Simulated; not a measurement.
# ZnCdTe2: the cell at several levels of theory, part 3 of 3

Plane waves. The steps go on from the part before.

### Step 4. Relaxation with PBEsol

It starts from the cell of step 2.

File input.yaml:

```yaml
crystal:
  lattice:
    - [2.2599557624, 1.3047860678, 7.4182652234]
    - [-2.2599557624, 1.3047860678, 7.4182652234]
    - [0.0, -2.6095721356, 7.4182652234]
  atoms:
    - { symbol: Zn, position: [0.500443373, 0.500443373, 0.500443373] }
    - { symbol: Cd, position: [0.9986549105, 0.9986549105, 0.9986549105] }
    - { symbol: Te, position: [0.870528542, 0.870528542, 0.870528542] }
    - { symbol: Te, position: [0.3803731745, 0.3803731745, 0.3803731745] }
kpoints:
  mp_grid: { grid: [6, 6, 6] }
hamiltonian:
  xc: pbesol
scf:
  occupations: { method: fermi_dirac, width: 0.02 }
relax:
  f_tol: 0.005
  cell: {}
output:
  write_density: true
  write_potential: true
  elf: true
  volumetric_format: npy
```

Command:

```bash
$ dft run input.yaml --threads 2 --pin off --max-ram 2211MiB --backend cpu --events-out ev --progress --plain --runs-dir out
```

The log of the run:

```text
Warning: RAYON_NUM_THREADS=2 ignored (pool sized by the plan → 2); use --threads N
basis.fft_grid_basis auto: the FFT boxes are laid along the combinations [[1, -1, 0], [0, 1, 0], [0, -1, 1]] of the cell's own vectors, 4.520, 7.864 and 4.520 Å long. The dense box has 32×54×32 points. Along the cell's own vectors, as sized, it would have 54×54×54, 2.85 times as many. Of the 6 symmetry operations that the crystal satisfies within crystal.symmetry.tolerance (time reversal apart; of a slab, those that keep its plane) the dense box along the cell's own vectors carries 6, and the one as laid loses 4 of those. basis.fft_grid_basis: typed keeps the cell's own vectors: state it where this run's energies or levels are differenced outside the engine with another run's, or held beside a run that keeps those vectors. Those combinations have planes normal to reciprocal vector 3, as the cell's own vectors have. Each planar average written beside output.write_density, output.write_potential has a row for each plane of the box: 32. The volumetric files lie along those combinations, not along the cell's own vectors: a cube or XSF file states them, and fields.json those of NumPy files.
Engine: dft, aarch64-unknown-linux-gnu
Pseudopotentials: kind: paw
Pseudopotential: Zn, paw, valence charge 12, recommended cutoff 420 eV (normal), Zn.paw
Pseudopotential: Cd, paw, valence charge 20, recommended cutoff 420 eV (normal), Cd.paw
Pseudopotential: Te, paw, valence charge 16, recommended cutoff 420 eV (normal), Te.paw
Functional definition: PBEsol
  exchange = pbesol_x
  correlation = pbesol_c
Crystal: 4 atoms, lattice volume = 131.248 Å³
Basis set: ecut = 420 eV, 2539 PW (Γ), FFT grids on a1−a2, a2, −a2+a3, exchange–correlation on 64×108×64 points (8 copies of the dense FFT grid, shifted against one another)
Bands: 39, of which v1, the nominal top of the filled ones, is band 32 counted from 1 (31 counted from 0)
Symmetry: 6 space group operations
Space group: R3m (ITA 160), of the structure as read, at distance tolerance 5.1e-5 Å
k-points: 32 of 216 (time reversal used)
Non-local potential: Zn, projectors of the file, l = 0: 2, l = 1: 2, l = 2: 3, l = 3: 1
Non-local potential: Cd, projectors of the file, l = 0: 3, l = 1: 2, l = 2: 2, l = 3: 1
Non-local potential: Te, projectors of the file, l = 0: 2, l = 1: 2, l = 2: 2, l = 3: 2
PAW form: soft (Blöchl's): semilocal exchange-correlation on the pseudo side does not see the compensation charge
PAW frozen core: Zn, regenerated for the run's functional, and the local potential with it (the file was generated under x = pbe(κ = 0.804, μ = 0.2195149727645171), c = pbe(β = 0.06672455060314922))
PAW frozen core: Cd, regenerated for the run's functional, and the local potential with it (the file was generated under x = pbe(κ = 0.804, μ = 0.2195149727645171), c = pbe(β = 0.06672455060314922))
PAW frozen core: Te, regenerated for the run's functional, and the local potential with it (the file was generated under x = pbe(κ = 0.804, μ = 0.2195149727645171), c = pbe(β = 0.06672455060314922))
PAW one-centre angular grid: Zn, 590 points (default); XC on 64 Gauss nodes
PAW one-centre angular grid: Cd, 590 points (default); XC on 64 Gauss nodes
PAW one-centre angular grid: Te, 590 points (default); XC on 64 Gauss nodes
Initial density: superposition of atomic densities (neutral atoms: chi_scale 0, normalization atom), corrected by the library's trained network
Initial wavefunctions: pseudopotential atomic-orbital guess
Functional: x = pbesol(κ = 0.804, μ = 0.12345679012345678), c = pbesol(β = 0.046)
SCF iter   1: F=—  HF=-25269.435185 eV  |F-HF|=—  |Δ(HF+E_count)|=         —  Δρ=3.39e-3  dr2=1.92e-2  ethr=1.77e-3  ⟨swp⟩=7.5  Hψ=5248  notcnv=0  defer=3
preconditioner: auto → Resta (q_TF=auto, 2.421 Å⁻¹)  ε∞=4.4  [insulator: Δε(μ)=0.515 eV  Ē_g=10.519 eV  σ=0.020 eV  W_gap=1.00  n_scr=28 (ndim 8)  ℏωp=19.4 eV  f_vac=0.164  D(μ)=0.00/eV (n_scr^D=0)  ε∞_Penn≈4.4]
SCF iter   2: F=—  HF=-25269.430059 eV  |F-HF|=—  |Δ(HF+E_count)|=   5.13e-3  Δρ=1.42e-3  dr2=5.08e-3  ethr=3.01e-5  ⟨swp⟩=2.3  Hψ=2240  notcnv=0  defer=66
SCF iter   3: F=—  HF=-25269.429719 eV  |F-HF|=—  |Δ(HF+E_count)|=   3.40e-4  Δρ=9.34e-4  dr2=1.04e-3  ethr=7.94e-6  ⟨swp⟩=2.0  Hψ=1915  notcnv=0  defer=66
SCF iter   4: F=—  HF=-25269.429495 eV  |F-HF|=—  |Δ(HF+E_count)|=   2.24e-4  Δρ=3.20e-4  dr2=1.91e-4  ethr=1.62e-6  ⟨swp⟩=2.0  Hψ=1573  notcnv=0  defer=66
SCF iter   5: F=—  HF=-25269.429602 eV  |F-HF|=—  |Δ(HF+E_count)|=   1.07e-4  Δρ=1.24e-4  dr2=4.25e-5  ethr=2.98e-7  ⟨swp⟩=2.8  Hψ=2183  notcnv=0  defer=66
SCF iter   6: F=—  HF=-25269.429635 eV  |F-HF|=—  |Δ(HF+E_count)|=   3.30e-5  Δρ=5.40e-5  dr2=5.14e-6  ethr=6.65e-8  ⟨swp⟩=2.0  Hψ=1758  notcnv=0  defer=66
SCF iter   7: F=—  HF=-25269.429643 eV  |F-HF|=—  |Δ(HF+E_count)|=   8.63e-6  Δρ=1.78e-5  dr2=4.53e-7  ethr=8.03e-9  ⟨swp⟩=2.0  Hψ=1756  notcnv=0  defer=66
SCF iter   8: F=-25269.429644 eV  HF=-25269.429644 eV  |F-HF|=3.00e-8  |Δ(HF+E_count)|=   6.90e-7  Δρ=5.47e-6  dr2=3.40e-8  ethr=1.56e-10  ⟨swp⟩=9.4  Hψ=8473  notcnv=0
SCF 1 converged in 8 iterations: F = -25269.429644 eV  dr2 = 3.40e-8
relax step   1: F+E_penalty+E_count = -25269.42964403 eV  Δ(F+E_penalty+E_count) = +0.000e0 eV  max|allowed force component| = 3.006e-2 eV/Å  Δτ_max = 0.0000 Å  P = -2.278 GPa  Ω = 131.248 Å³  (8 SCF iters, dr2 threshold 1.00e-7 eV, accepted)
Crystal: 4 atoms, lattice volume = 120.603 Å³
Basis set: ecut = 420 eV, 2401 PW (Γ), FFT grids on a1−a2, a2, −a2+a3, exchange–correlation on 64×108×64 points (8 copies of the dense FFT grid, shifted against one another)
Initial density: handed on by an earlier stage of this run
Initial wavefunctions: those handed on with the density
iter 1 solved again at ethr=7.53e-6 eV; its pass at ethr=3.10e-3 eV (dr2=4.82e-3 eV) is discarded
SCF iter   1: F=—  HF=-25269.472667 eV  |F-HF|=—  |Δ(HF+E_count)|=         —  Δρ=2.26e-3  dr2=5.43e-3  ethr=7.53e-6  ⟨swp⟩=2.8  Hψ=6825  notcnv=0
preconditioner: auto → Resta (q_TF=auto, 2.455 Å⁻¹)  ε∞=4.5  [insulator: Δε(μ)=0.808 eV  Ē_g=10.890 eV  σ=0.020 eV  W_gap=1.00  n_scr=28 (ndim 8)  ℏωp=20.3 eV  f_vac=0.122  D(μ)=0.00/eV (n_scr^D=0)  ε∞_Penn≈4.5]
SCF iter   2: F=—  HF=-25269.472015 eV  |F-HF|=—  |Δ(HF+E_count)|=   6.52e-4  Δρ=1.15e-3  dr2=1.98e-3  ethr=7.53e-6  ⟨swp⟩=2.0  Hψ=1408  notcnv=0
SCF iter   3: F=—  HF=-25269.472078 eV  |F-HF|=—  |Δ(HF+E_count)|=   6.36e-5  Δρ=8.31e-4  dr2=5.63e-4  ethr=3.09e-6  ⟨swp⟩=2.0  Hψ=1799  notcnv=0
SCF iter   4: F=—  HF=-25269.471852 eV  |F-HF|=—  |Δ(HF+E_count)|=   2.26e-4  Δρ=2.14e-4  dr2=8.25e-5  ethr=8.80e-7  ⟨swp⟩=2.0  Hψ=1715  notcnv=0
SCF iter   5: F=—  HF=-25269.471875 eV  |F-HF|=—  |Δ(HF+E_count)|=   2.26e-5  Δρ=6.32e-5  dr2=6.44e-6  ethr=1.29e-7  ⟨swp⟩=2.0  Hψ=1824  notcnv=0
SCF iter   6: F=—  HF=-25269.471882 eV  |F-HF|=—  |Δ(HF+E_count)|=   7.15e-6  Δρ=3.91e-5  dr2=1.50e-6  ethr=1.01e-8  ⟨swp⟩=2.2  Hψ=2261  notcnv=0
SCF iter   7: F=-25269.471882 eV  HF=-25269.471882 eV  |F-HF|=1.20e-7  |Δ(HF+E_count)|=   8.79e-8  Δρ=6.34e-6  dr2=4.01e-8  ethr=6.25e-10  ⟨swp⟩=9.7  Hψ=8673  notcnv=0
SCF 2 converged in 7 iterations: F = -25269.471882 eV  dr2 = 4.01e-8
relax step   2: F+E_penalty+E_count = -25269.47188216 eV  Δ(F+E_penalty+E_count) = -4.224e-2 eV  max|allowed force component| = 1.717e-1 eV/Å  Δτ_max = 0.0137 Å  P = +1.333 GPa  Ω = 120.603 Å³  energy of the carried Pulay correction = +2.356e-3 eV  (7 SCF iters, dr2 threshold 4.00e-7 eV, accepted)
Crystal: 4 atoms, lattice volume = 124.154 Å³
Basis set: ecut = 420 eV, 2437 PW (Γ), FFT grids on a1−a2, a2, −a2+a3, exchange–correlation on 64×108×64 points (8 copies of the dense FFT grid, shifted against one another)
iter 1 solved again at ethr=1.85e-6 eV; its pass at ethr=3.10e-3 eV (dr2=1.18e-3 eV) is discarded
SCF iter   1: F=—  HF=-25269.486220 eV  |F-HF|=—  |Δ(HF+E_count)|=         —  Δρ=1.05e-3  dr2=1.34e-3  ethr=1.85e-6  ⟨swp⟩=2.6  Hψ=6846  notcnv=0
preconditioner: auto → Resta (q_TF=auto, 2.443 Å⁻¹)  ε∞=4.4  [insulator: Δε(μ)=0.712 eV  Ē_g=10.770 eV  σ=0.020 eV  W_gap=1.00  n_scr=28 (ndim 8)  ℏωp=20.0 eV  f_vac=0.142  D(μ)=0.00/eV (n_scr^D=0)  ε∞_Penn≈4.4]
SCF iter   2: F=—  HF=-25269.485995 eV  |F-HF|=—  |Δ(HF+E_count)|=   2.24e-4  Δρ=5.20e-4  dr2=3.60e-4  ethr=1.85e-6  ⟨swp⟩=2.0  Hψ=2144  notcnv=0
SCF iter   3: F=—  HF=-25269.485976 eV  |F-HF|=—  |Δ(HF+E_count)|=   1.89e-5  Δρ=1.79e-4  dr2=4.49e-5  ethr=5.63e-7  ⟨swp⟩=2.9  Hψ=2036  notcnv=0
SCF iter   4: F=—  HF=-25269.485986 eV  |F-HF|=—  |Δ(HF+E_count)|=   9.97e-6  Δρ=1.18e-4  dr2=1.43e-5  ethr=7.01e-8  ⟨swp⟩=2.0  Hψ=1764  notcnv=0
SCF iter   5: F=—  HF=-25269.485983 eV  |F-HF|=—  |Δ(HF+E_count)|=   3.00e-6  Δρ=3.75e-5  dr2=2.50e-6  ethr=2.24e-8  ⟨swp⟩=2.0  Hψ=1589  notcnv=0
SCF iter   6: F=-25269.485986 eV  HF=-25269.485985 eV  |F-HF|=2.82e-7  |Δ(HF+E_count)|=   2.10e-6  Δρ=1.51e-5  dr2=2.88e-7  ethr=6.25e-10  ⟨swp⟩=7.2  Hψ=8491  notcnv=0
SCF 3 converged in 6 iterations: F = -25269.485986 eV  dr2 = 2.88e-7
relax step   3: F+E_penalty+E_count = -25269.48598557 eV  Δ(F+E_penalty+E_count) = -1.410e-2 eV  max|allowed force component| = 5.944e-2 eV/Å  Δτ_max = 0.0225 Å  P = -0.121 GPa  Ω = 124.154 Å³  energy of the carried Pulay correction = +1.548e-3 eV  (6 SCF iters, dr2 threshold 4.00e-7 eV, accepted)
Crystal: 4 atoms, lattice volume = 123.982 Å³
iter 1 solved again at ethr=2.32e-7 eV; its pass at ethr=3.10e-3 eV (dr2=1.48e-4 eV) is discarded
SCF iter   1: F=—  HF=-25269.486524 eV  |F-HF|=—  |Δ(HF+E_count)|=         —  Δρ=3.38e-4  dr2=1.85e-4  ethr=2.32e-7  ⟨swp⟩=3.0  Hψ=6389  notcnv=0
preconditioner: auto → Resta (q_TF=auto, 2.444 Å⁻¹)  ε∞=4.4  [insulator: Δε(μ)=0.708 eV  Ē_g=10.775 eV  σ=0.020 eV  W_gap=1.00  n_scr=28 (ndim 8)  ℏωp=20.0 eV  f_vac=0.139  D(μ)=0.00/eV (n_scr^D=0)  ε∞_Penn≈4.4]
SCF iter   2: F=—  HF=-25269.486479 eV  |F-HF|=—  |Δ(HF+E_count)|=   4.49e-5  Δρ=1.62e-4  dr2=3.85e-5  ethr=2.32e-7  ⟨swp⟩=2.0  Hψ=2079  notcnv=0
SCF iter   3: F=—  HF=-25269.486470 eV  |F-HF|=—  |Δ(HF+E_count)|=   8.37e-6  Δρ=7.45e-5  dr2=6.83e-6  ethr=6.01e-8  ⟨swp⟩=2.0  Hψ=1612  notcnv=0
SCF iter   4: F=—  HF=-25269.486469 eV  |F-HF|=—  |Δ(HF+E_count)|=   1.50e-6  Δρ=3.85e-5  dr2=1.65e-6  ethr=1.07e-8  ⟨swp⟩=2.0  Hψ=1600  notcnv=0
SCF iter   5: F=-25269.486468 eV  HF=-25269.486468 eV  |F-HF|=1.79e-8  |Δ(HF+E_count)|=   5.37e-7  Δρ=9.83e-6  dr2=2.02e-7  ethr=3.45e-10  ⟨swp⟩=8.0  Hψ=8555  notcnv=0
SCF 4 converged in 5 iterations: F = -25269.486468 eV  dr2 = 2.02e-7
relax step   4: F+E_penalty+E_count = -25269.48646827 eV  Δ(F+E_penalty+E_count) = -4.827e-4 eV  max|allowed force component| = 1.530e-2 eV/Å  Δτ_max = 0.0100 Å  P = -0.037 GPa  Ω = 123.982 Å³  energy of the carried Pulay correction = +1.587e-3 eV  (5 SCF iters, dr2 threshold 2.21e-7 eV, accepted)
Crystal: 4 atoms, lattice volume = 123.872 Å³
iter 1 solved again at ethr=2.54e-8 eV; its pass at ethr=3.10e-3 eV (dr2=1.63e-5 eV) is discarded
SCF iter   1: F=—  HF=-25269.486534 eV  |F-HF|=—  |Δ(HF+E_count)|=         —  Δρ=9.67e-5  dr2=1.48e-5  ethr=2.54e-8  ⟨swp⟩=2.9  Hψ=5913  notcnv=0
preconditioner: auto → Resta (q_TF=auto, 2.444 Å⁻¹)  ε∞=4.4  [insulator: Δε(μ)=0.714 eV  Ē_g=10.778 eV  σ=0.020 eV  W_gap=1.00  n_scr=28 (ndim 8)  ℏωp=20.0 eV  f_vac=0.139  D(μ)=0.00/eV (n_scr^D=0)  ε∞_Penn≈4.4]
SCF iter   2: F=—  HF=-25269.486540 eV  |F-HF|=—  |Δ(HF+E_count)|=   5.54e-6  Δρ=4.32e-5  dr2=2.90e-6  ethr=2.32e-8  ⟨swp⟩=2.5  Hψ=1922  notcnv=0
SCF iter   3: F=—  HF=-25269.486540 eV  |F-HF|=—  |Δ(HF+E_count)|=   2.71e-8  Δρ=2.52e-5  dr2=6.86e-7  ethr=4.54e-9  ⟨swp⟩=2.0  Hψ=1595  notcnv=0
SCF iter   4: F=—  HF=-25269.486540 eV  |F-HF|=—  |Δ(HF+E_count)|=   2.23e-7  Δρ=8.53e-6  dr2=1.20e-7  ethr=1.07e-9  ⟨swp⟩=2.0  Hψ=1607  notcnv=0
SCF iter   5: F=—  HF=-25269.486540 eV  |F-HF|=—  |Δ(HF+E_count)|=   2.52e-8  Δρ=2.75e-6  dr2=1.59e-8  ethr=1.88e-10  ⟨swp⟩=2.0  Hψ=1661  notcnv=0
SCF iter   6: F=-25269.486540 eV  HF=-25269.486540 eV  |F-HF|=4.11e-10  |Δ(HF+E_count)|=   3.08e-9  Δρ=8.55e-7  dr2=1.21e-9  ethr=2.29e-11  ⟨swp⟩=8.0  Hψ=6750  notcnv=0
SCF 5 converged in 6 iterations: F = -25269.486540 eV  dr2 = 1.21e-9
relax step   5: F+E_penalty+E_count = -25269.48653968 eV  Δ(F+E_penalty+E_count) = -7.141e-5 eV  max|allowed force component| = 2.882e-4 eV/Å  Δτ_max = 0.0022 Å  P = -0.003 GPa  Ω = 123.872 Å³  energy of the carried Pulay correction = +1.611e-3 eV  (6 SCF iters, dr2 threshold 1.46e-8 eV, accepted)
Basis set: ecut = 420 eV, 2437 PW (Γ), FFT grids on a1−a2, a2, −a2+a3, exchange–correlation on 60×108×60 points (8 copies of the dense FFT grid, shifted against one another)
Initial wavefunctions: pseudopotential atomic-orbital guess (no wavefunctions were taken with the density)
iter 1 solved again at ethr=3.17e-7 eV; its pass at ethr=3.10e-3 eV (dr2=2.03e-4 eV) is discarded
SCF iter   1: F=—  HF=-25269.484915 eV  |F-HF|=—  |Δ(HF+E_count)|=         —  Δρ=8.21e-5  dr2=1.62e-6  ethr=3.17e-7  ⟨swp⟩=3.4  Hψ=8700  notcnv=0
preconditioner: auto → Resta (q_TF=auto, 2.444 Å⁻¹)  ε∞=4.4  [insulator: Δε(μ)=0.713 eV  Ē_g=10.778 eV  σ=0.020 eV  W_gap=1.00  n_scr=28 (ndim 8)  ℏωp=20.0 eV  f_vac=0.139  D(μ)=0.00/eV (n_scr^D=0)  ε∞_Penn≈4.4]
SCF iter   2: F=—  HF=-25269.484910 eV  |F-HF|=—  |Δ(HF+E_count)|=   4.32e-6  Δρ=7.34e-5  dr2=2.90e-6  ethr=2.54e-9  ⟨swp⟩=2.2  Hψ=2280  notcnv=0
SCF iter   3: F=—  HF=-25269.484910 eV  |F-HF|=—  |Δ(HF+E_count)|=   3.99e-9  Δρ=1.74e-5  dr2=9.77e-8  ethr=2.54e-9  ⟨swp⟩=2.0  Hψ=1566  notcnv=0
SCF iter   4: F=—  HF=-25269.484910 eV  |F-HF|=—  |Δ(HF+E_count)|=   1.68e-7  Δρ=3.79e-6  dr2=1.03e-8  ethr=1.53e-10  ⟨swp⟩=2.0  Hψ=1824  notcnv=0
SCF iter   5: F=—  HF=-25269.484910 eV  |F-HF|=—  |Δ(HF+E_count)|=   2.38e-9  Δρ=1.30e-6  dr2=5.55e-10  ethr=1.60e-11  ⟨swp⟩=2.3  Hψ=2182  notcnv=0
SCF iter   6: F=—  HF=-25269.484910 eV  |F-HF|=—  |Δ(HF+E_count)|=   2.69e-9  Δρ=5.08e-7  dr2=1.41e-10  ethr=1.00e-12  ⟨swp⟩=2.0  Hψ=1789  notcnv=0
SCF iter   7: F=-25269.484910 eV  HF=-25269.484910 eV  |F-HF|=0.00e0  |Δ(HF+E_count)|=  6.91e-11  Δρ=7.87e-8  dr2=4.89e-12  ethr=1.00e-12  ⟨swp⟩=7.0  Hψ=6040  notcnv=0
SCF 6 converged in 7 iterations: F = -25269.484910 eV  dr2 = 4.89e-12
relax step   6: F+E_penalty+E_count = -25269.48491030 eV  Δ(F+E_penalty+E_count) = +1.629e-3 eV  max|allowed force component| = 2.876e-4 eV/Å  Δτ_max = 0.0000 Å  P = -0.004 GPa  Ω = 123.872 Å³  stress off target by 3.85e-3 GPa  SCF on the basis re-selected at this cell (its energy is not comparable with the rows above)  (7 SCF iters)
basis re-selected at this cell: Δ(F+E_penalty+E_count) = +1.629e-3 eV, ΔP = -0.001 GPa vs the last step (what re-selecting the basis moved, of the pressure what is left beyond the Pulay correction that the steps carried, after the strain that the cell walked since its last selection, with what the two solves' SCF thresholds leave and, on support functions, any second-order correction that the steps lacked; it is no measure of the basis error at this ecutwfc). The dense FFT grid was sized anew with the basis: this SCF ran on 30×54×30 points, the steps before it on 32×54×32, so part of this shift can come from that change (see relax.cell in the input reference). This SCF's stress stands 3.85e-3 GPa from its target on what of the cell is left free (relax.cell.stress_tol is 5.00e-2 GPa) and its largest allowed force component is 2.88e-4 eV/Å (relax.f_tol is 5.00e-3 eV/Å): within both
SCF converged after 7 iterations
Free energy (F): -25269.484910 eV
Harris-Foulkes:  -25269.484910 eV  (|F-HF|=0.00e0)
Internal energy: -25269.484910 eV  (E = F + TS)
E sigma→0 (E₀):  -25269.484910 eV
Fermi energy:    7.659669 eV
--- Per-component energies (eV) ---
  E_band       = -1062.186336
  E_kinetic    = 998.054145
  E_local      = -8770.628475  (includes V_loc(G=0)·N_el)
  E_nonlocal   = 36.275504
  E_hartree    = 4426.591096
  E_xc         = -557.505188
  E_vxc        = -481.461169  (∫ρ·V_xc dr)
  E_paw        = -14974.930233  (= ΣΔE_a)
  E_vpaw       = -1697.607866  (= ΣTr[D̂ρ^β])
  E_aug_tail   = -0.000754  (compensation charges beyond the density's cutoff)
  E_ewald      = -6429.229950
  E_core_change = 1.888945  (= ΣΔE_core)
  E_smearing   = -0.000000  (= −TS)
  E_closure    = -0.000000  (closes the sum)
  Σ components = -25269.484910   (vs F -25269.484910, Δ=0.00e0)
--- Forces (eV/Å), atoms counted from 1 ---
  atom   1  Zn     0.00000000     0.00000000     0.00014740
  atom   2  Cd     0.00000000     0.00000000    -0.00028062
  atom   3  Te     0.00000000     0.00000000    -0.00015431
  atom   4  Te    -0.00000000     0.00000000     0.00028758
  max |Σ_I F_I| component: 5.28e-8 eV/Å
--- Stress (GPa, compression-positive) ---
       -0.003494       0.000000       0.000000
        0.000000      -0.003494      -0.000000
        0.000000      -0.000000      -0.003847
  P = ⅓ Tr σ = -0.0036 GPa (-0.036 kbar)
--- Band table (eV; the first three rows and the last of 32) ---
  k-point 0: bands = ["-94.7850", "-55.8778", "-55.8777", "-55.8777", "-28.9808", "-28.9808", "-28.9780", "-28.9708", "-28.9708", "-28.7573", "-28.7483", "-28.7483", "-28.7330", "-28.7330", "-4.3311", "-3.6494", "-1.0330", "-1.0330", "-0.8236", "-0.7970", "-0.7970", "0.3641", "0.3641", "0.5402", "0.5402", "0.5482", "2.3392", "6.3168", "6.3168", "7.1407", "7.2954", "7.2954", "8.0085", "9.0845", "11.6361", "11.6361", "11.6656", "12.4274", "12.4274"]
  k-point 1: bands = ["-94.7850", "-55.8778", "-55.8777", "-55.8777", "-28.9808", "-28.9806", "-28.9779", "-28.9709", "-28.9708", "-28.7572", "-28.7484", "-28.7483", "-28.7330", "-28.7328", "-4.1944", "-3.5967", "-1.0099", "-0.9895", "-0.8275", "-0.7942", "-0.7678", "0.3758", "0.3827", "0.5216", "0.5400", "0.5753", "2.5132", "5.1005", "5.7201", "6.0673", "6.8521", "6.8915", "9.3195", "10.0574", "11.2180", "11.9291", "12.2788", "12.3864", "13.0661"]
  k-point 2: bands = ["-94.7850", "-55.8778", "-55.8778", "-55.8777", "-28.9809", "-28.9802", "-28.9776", "-28.9710", "-28.9707", "-28.7569", "-28.7486", "-28.7482", "-28.7330", "-28.7323", "-3.8715", "-3.5163", "-0.9708", "-0.9139", "-0.8183", "-0.7790", "-0.6551", "0.4164", "0.4177", "0.5129", "0.5435", "0.6313", "2.6623", "3.8708", "4.3158", "5.6607", "5.9463", "6.2464", "9.7909", "10.4261", "11.1870", "12.5258", "12.8648", "13.3440", "14.1963"]
  k-point 31: bands = ["-94.7850", "-55.8778", "-55.8777", "-55.8777", "-28.9808", "-28.9808", "-28.9780", "-28.9708", "-28.9708", "-28.7573", "-28.7483", "-28.7483", "-28.7330", "-28.7330", "-4.1456", "-3.8653", "-1.0324", "-1.0324", "-0.9332", "-0.7961", "-0.7961", "0.3618", "0.3618", "0.4102", "0.5393", "0.5393", "4.1199", "4.3252", "6.5202", "6.5202", "6.9896", "6.9896", "8.7855", "9.6920", "12.0085", "12.0085", "12.1368", "12.6466", "12.6466"]
--- Relaxed structure (5 steps of the walk, 5 accepted, 1 SCFs on fresh bases) ---
  F+E_penalty+E_count = -25269.48491030 eV   max|allowed force component| = 2.876e-4 eV/Å   (the final SCF, on the basis selected at the relaxed cell)
  cell:  # Å, volume = 123.8721 Å³
    - [2.2159511465257777, 1.279379990957718, 7.282201189051949]
    - [-2.2159511465257777, 1.279379990957718, 7.282201189051949]
    - [-4.0991940575530404e-33, -2.558759981915435, 7.282201189051949]
  atoms:
    - { symbol: Zn, position: [0.5006821021688952, 0.5006821021688952, 0.5006821021688953] }
    - { symbol: Cd, position: [0.9984082363935515, 0.9984082363935515, 0.9984082363935515] }
    - { symbol: Te, position: [0.8703972468979325, 0.8703972468979325, 0.8703972468979324] }
    - { symbol: Te, position: [0.38051241453962026, 0.38051241453962026, 0.38051241453962026] }
```

It took 53 s on 2 threads of Arm Neoverse V1, shared host; peak memory 0.47 GiB.

Step by step:

| step | energy change (meV/atom) | largest force (eV/Å) | pressure (GPa) | volume (Å³/atom) |
| --- | --- | --- | --- | --- |
| 1 | 0.0 | 0.0301 | -2.28 | 32.812 |
| 2 | -10.6 | 0.1717 | 1.33 | 30.151 |
| 3 | -14.1 | 0.0594 | -0.12 | 31.039 |
| 4 | -14.2 | 0.0153 | -0.04 | 30.995 |
| 5 | -14.2 | 0.0003 | 0.00 | 30.968 |
| 6 | -13.8 | 0.0003 | 0.00 | 30.968 |

Step 6 solves the same cell on a plane-wave basis chosen anew, so the energy can jump there without a move.

The table lists every geometry solved, with passes on a fresh basis, whose energies don't compare exactly with the rows above.

|  | before | after | change |
| --- | --- | --- | --- |
| a (Å) | 4.520 | 4.432 | -1.95 % |
| c (Å) | 22.255 | 21.847 | -1.83 % |
| volume (Å³/atom) | 32.812 | 30.968 | -5.62 % |
| shortest distance (Å) | 2.672 | 2.625 | -1.75 % |
| space group | R3m | R3m | same |

Axes a, b and c in the maps are those of this run's conventional cell (a, b, c = 4.432, 4.432, 21.847 Å).

Density in a lattice plane of the grid's cell (edges 4.43 and 21.85 Å, at 0.000 of the third edge), which holds Zn and Cd and Te.

Ten even steps from ' ' (0.01 e/Å³) to '@' (38.25 e/Å³):
```
            
            
::          
            
            
            
            
            
            
@@          
            
::          
            
            
            
            
            
            
            
**          
```
Columns run along the first of these edges and rows up along the second, over one cell in 6 and 20 even steps from the bottom left corner. Atoms in the plane (fractional): Zn at (0.00, 0.50), Cd at (0.00, 1.00), Te at (0.00, 0.87), Te at (1.00, 0.38).

ELF in the same plane.

Ten even steps from '0' (0.00) to '9' (0.92):
```
221012
355055
055255
531113
004640
015651
001210
001210
226662
014641
431013
055055
354145
321112
003530
016761
002320
002320
226662
942524
```
Columns run along the first of these edges and rows up along the second, over one cell in 6 and 20 even steps from the bottom left corner. Atoms in the plane (fractional): Zn at (0.00, 0.50), Cd at (0.00, 1.00), Te at (0.00, 0.87), Te at (1.00, 0.38).

Both are smooth fields of the valence electrons: close to the nuclei they are not physical.

The highest ELF values outside the cores: 0.71 on the Te–Zn line, 1.3 Å from Te; 0.70 beside Te, off the lines to its neighbours, 1.3 Å from Te; 0.67 on the Te–Cd line, 1.2 Å from Te.

### Step 5. The cells side by side

What follows sums up all 3 parts.

```
 level  a (Å)   c (Å)  volume (Å³/atom)  space group  SCF geometries
   PBE  4.520  22.255            32.812          R3m               4
r2SCAN  4.471  22.070            31.844          R3m               6
PBEsol  4.432  21.847            30.968          R3m               6
```

**Reading.** From the start to the first minimum the volume moved by -0.3 %. The volume runs from PBEsol (least) to PBE (most), a spread of 6.0 %, or 1.9 % in length if all axes shared it alike.
